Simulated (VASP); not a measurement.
Set up this calculation in VASP 6.6.1, as the native input.

```yaml
Task: relaxation of cell and atoms
Functional: PBEsol
Potentials_or_basis: VASP PAW PBE potentials, release 64 (Si, O)
Cutoff: 600 eV
k_mesh: 6 × 6 × 5
Occupations: gaussian, width 0.03 eV
Spin: no spin polarisation
Further_INCAR_settings: ALGO = Normal; EDIFF = 1e-06; IBRION = 2; EDIFFG = -0.01; NSW = 90; ISIF = 3
```

The structure of SiO2 (Quartz) lies in POSCAR:

```
SiO2
1.0
    4.9158000000      0.0000000000      0.0000000000
   -2.4579000000      4.2572076799      0.0000000000
    0.0000000000      0.0000000000      5.4091000000
Si O
3 6
Direct
    0.5303000000      0.0000000000      0.3333333333
    0.0000000000      0.5303000000      0.6666666667
    0.4697000000      0.4697000000      0.0000000000
    0.1462000000      0.4142000000      0.8810000000
    0.5858000000      0.7320000000      0.2143333333
    0.2680000000      0.8538000000      0.5476666667
    0.4142000000      0.1462000000      0.1190000000
    0.7320000000      0.5858000000      0.7856666667
    0.8538000000      0.2680000000      0.4523333333
```

The input as run:

INCAR

```
PREC = Accurate
ENCUT = 600
EDIFF = 1E-6
ISMEAR = 0
SIGMA = 0.03
LREAL = F
LASPH = T
NELM = 80
ALGO = Normal
ISIF = 3
LWAVE = F
LCHARG = F
GGA = PS
IBRION = 2
NSW = 90
EDIFFG = -0.01
KPAR = 4
```

KPOINTS

```
Automatic mesh
0
Gamma
  6 6 5
```

Potentials or basis: VASP PAW PBE potentials, release 64 (Si, O).

Launch:

```sh
$ cat potpaw_PBE.64/Si/POTCAR potpaw_PBE.64/O/POTCAR > POTCAR
$ mpirun -np 4 vasp_std > vasp.out
```

Results of the run:

```json
{
  "Relaxed volume": "12.83 Å³/atom",
  "Relaxed cell": "a = 4.949 Å, b = 4.949 Å, c = 5.445 Å, α = 90.00°, β = 90.00°, γ = 120.00°",
  "Space group after relaxing (to 0.05 Å)": "P3_121 (No. 152)",
  "Energy gained by relaxing": "4.3 meV/atom",
  "Ionic steps": "7",
  "Pressure after relaxing": "0.0 GPa",
  "Largest force after relaxing": "0.008 eV/Å",
  "Band gap on the k mesh": "5.71 eV, indirect (least direct gap 6.02 eV)"
}
```

Caveat: the PAW data sets were made with another functional, which shifts forces and pressure a little; an odd mesh through Γ misses points on the zone boundary, where band edges often lie.

Run time: 85 s on 4 MPI ranks on Intel(R) Xeon(R) Platinum 8488C (Sapphire Rapids) (shared host), peak memory 0.3 GiB a rank.
